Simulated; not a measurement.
In5CuTe8 (C2) from a database of computed structures at its r2SCAN geometry, run in a plane-wave code at 2 levels of theory. No spin polarisation and no zero-point or thermal motion.

The r2SCAN input:
```yaml
crystal:
  lattice:
    - [4.4215970042, -6.2632892309, -0.0002779431]
    - [4.4215970042, 6.2632892309, -0.0002779431]
    - [-0.0098702108, 0.0, 8.8367582996]
  atoms:
    - { symbol: In, position: [0.5104003709, 0.4895996291, 0.0] }
    - { symbol: In, position: [0.9903038598, 0.0096961402, 0.5] }
    - { symbol: In, position: [0.5004842484, 0.4995157516, 0.5] }
    - { symbol: In, position: [0.5119044844, 0.0115853599, 0.2413535706] }
    - { symbol: In, position: [0.9884146401, 0.4880955156, 0.7586464294] }
    - { symbol: Cu, position: [0.9990744541, 0.0009255459, 0.0] }
    - { symbol: Te, position: [0.8947372681, 0.6427250893, 0.01958021] }
    - { symbol: Te, position: [0.3851816952, 0.1107169763, 0.5234351162] }
    - { symbol: Te, position: [0.3572749107, 0.1052627319, 0.98041979] }
    - { symbol: Te, position: [0.8892830237, 0.6148183048, 0.4765648838] }
    - { symbol: Te, position: [0.8495944314, 0.1029145964, 0.767782581] }
    - { symbol: Te, position: [0.3424110202, 0.6161508206, 0.2476117948] }
    - { symbol: Te, position: [0.8970854036, 0.1504055686, 0.232217419] }
    - { symbol: Te, position: [0.3838491794, 0.6575889798, 0.7523882052] }
kpoints:
  mp_grid: { grid: [4, 4, 4] }
  band_path:
    path:
      - [0.0, 0.0, 0.0]
      - [-0.5, 0.5, 0.0]
      - [-0.5, 0.5, 0.5]
      - [0.0, 0.0, 0.5]
      - [-0.5, 0.0, 0.5]
      - [-0.5, 0.0, 0.0]
    npoints: 1
hamiltonian:
  xc: r2scan
scf:
  occupations: { method: fixed }
  n_extra_bands: 7
output:
  forces: true
  stress: true
  eigenvalues: true
```

Main results, then, where recorded, the levels near the gap in eV from the Fermi energy (columns number the bands from 0), one row a point of the path (Γ, Y, M, A, L₂, V₂):
```
Crystal: 14 atoms, lattice volume = 489.446 Å³
Symmetry: 2 space group operations
Space group: C2 (ITA 5)
```
```
Basis set: ecut = 500 eV, 12359 PW (Γ)
Bands: 113, of which v1, the nominal top of the filled ones, is band 106 counted from 1 (105 counted from 0)
k-points: 24 of 64 (time reversal used)
Free energy (F): -90655.022389 eV
Fermi energy:    6.908977 eV
--- Forces (eV/Å), atoms counted from 1 ---
  atom   1  In      0.00000    -0.00012      0.00000
  atom   2  In      0.00000      0.00037      0.00000
  atom   3  In      0.00000    -0.00037      0.00000
  atom   4  In    -0.00059      0.00010    -0.00005
  atom   5  In      0.00059      0.00010      0.00005
  atom   6  Cu      0.00000      0.00050      0.00000
  atom   7  Te    -0.00024    -0.00026      0.00016
  atom   8  Te      0.00011    -0.00020    -0.00025
  atom   9  Te      0.00024    -0.00026    -0.00016
  atom  10  Te    -0.00011    -0.00020      0.00025
  atom  11  Te    -0.00023    -0.00012      0.00009
  atom  12  Te      0.00001      0.00028    -0.00004
  atom  13  Te      0.00023    -0.00012    -0.00009
  atom  14  Te    -0.00001      0.00028      0.00004
--- Stress (GPa, compression-positive) ---
       -0.002138       0.000000       0.000347
        0.000000      -0.004754       0.000000
        0.000347       0.000000      -0.002040
  P = ⅓ Tr σ = -0.0030 GPa (-0.030 kbar)
```
```tsv
band_101	band_102	band_103	band_104	band_105	band_106	band_107	band_108
-0.956	-0.921	-0.093	-0.087	0.000	0.534	1.121	1.277
-1.191	-0.971	-0.580	-0.579	-0.346	0.679	1.274	1.276
-1.384	-1.139	-0.719	-0.567	-0.542	1.481	1.627	1.770
-1.305	-1.024	-0.778	-0.400	-0.033	1.623	1.749	1.801
-1.253	-1.226	-0.907	-0.735	-0.401	1.958	2.156	2.201
-1.168	-1.106	-0.730	-0.272	-0.217	1.284	1.474	1.709
```

The r2SCAN gap is direct at Γ: 0.53 eV.

HSE06. Against the first input these blocks differ (the band path and keys that only write files left aside):
```yaml
kpoints:
  mp_grid: { grid: [2, 2, 2] }
hamiltonian:
  xc: hse06
```

```
Basis set: ecut = 420 eV, 9603 PW (Γ)
Bands: 113, of which v1, the nominal top of the filled ones, is band 106 counted from 1 (105 counted from 0)
k-points: 6 of 8
Exchange kernel: α = 0.2500, screened, ω = 0.2079 Å⁻¹, Wigner–Seitz truncation, v(0) = 1033.3142 eV·Å³, q-mesh 2×2×2
hybrid outer 1: dexx = +7.697e-2 eV, tail = 5.97e-4 eV
hybrid outer 2: dexx = +6.682e-6 eV, tail = 1.31e-7 eV, Δε = 8.02e-3 eV, ΔF = 6.50e-3 eV/Å
hybrid outer 3: dexx = +3.387e-9 eV, tail = 3.51e-9 eV, Δε = 1.78e-4 eV, ΔF = 1.86e-4 eV/Å
Free energy (F): -90513.254534 eV
Fermi energy:    6.568288 eV
--- Forces (eV/Å), atoms counted from 1 ---
  atom   1  In      0.00000    -0.04140      0.00000
  atom   2  In      0.00000      0.01689      0.00000
  atom   3  In      0.00000    -0.01096      0.00000
  atom   4  In      0.01526    -0.01004    -0.03126
  atom   5  In    -0.01526    -0.01004      0.03126
  atom   6  Cu      0.00000    -0.00664      0.00000
  atom   7  Te    -0.23099    -0.08382    -0.13587
  atom   8  Te      0.02297      0.04580    -0.09265
  atom   9  Te      0.23099    -0.08382      0.13587
  atom  10  Te    -0.02297      0.04580      0.09265
  atom  11  Te      0.09882      0.10039    -0.24401
  atom  12  Te      0.06964    -0.03127      0.02598
  atom  13  Te    -0.09882      0.10039      0.24401
  atom  14  Te    -0.06964    -0.03127    -0.02598
--- Stress (GPa, compression-positive) ---
        0.028850       0.000000       0.006473
        0.000000      -0.187508       0.000000
        0.006473       0.000000       0.088448
  P = ⅓ Tr σ = -0.0234 GPa (-0.234 kbar)
```
```tsv
band_101	band_102	band_103	band_104	band_105	band_106	band_107	band_108
-0.932	-0.878	-0.081	-0.067	0.000	0.978	1.617	1.773
-1.342	-0.901	-0.720	-0.630	-0.441	1.145	1.763	1.785
-1.373	-1.150	-0.811	-0.692	-0.688	1.982	2.155	2.309
-1.296	-1.175	-0.761	-0.432	-0.049	2.129	2.282	2.336
-1.421	-1.334	-1.097	-0.824	-0.477	2.521	2.725	2.768
-1.292	-1.041	-0.723	-0.322	-0.253	1.777	1.997	2.223
```

HSE06 gives a direct gap of 0.98 eV at Γ. The mean stress, 0.0 GPa, is small, and the program warns that its thresholds are loose for a hybrid's stress.

Small level splittings and stresses of the hybrids carry the error of their coarser meshes.

Totals of different functionals can't be compared.

No spin-orbit coupling is included; it can move band edges with weight on the heavy atoms by tenths of an eV.

The meshes of the hybrids are coarse, so their gaps aren't converged to the digits shown.

Timing: 5 timed runs behind this (inputs of 14 atoms) took 13 s to 2.2 min of wall time each (median 32 s), on one NVIDIA H100 GPU, with 2 threads of AMD EPYC 7R13 (Zen 3). For example: r2SCAN single point, 17 s; r2SCAN relaxation, 39 s; HSE06 single point, 2.2 min. The times give a sense of scale, and aren't a controlled comparison. The hosts were shared, and the program was a development build.
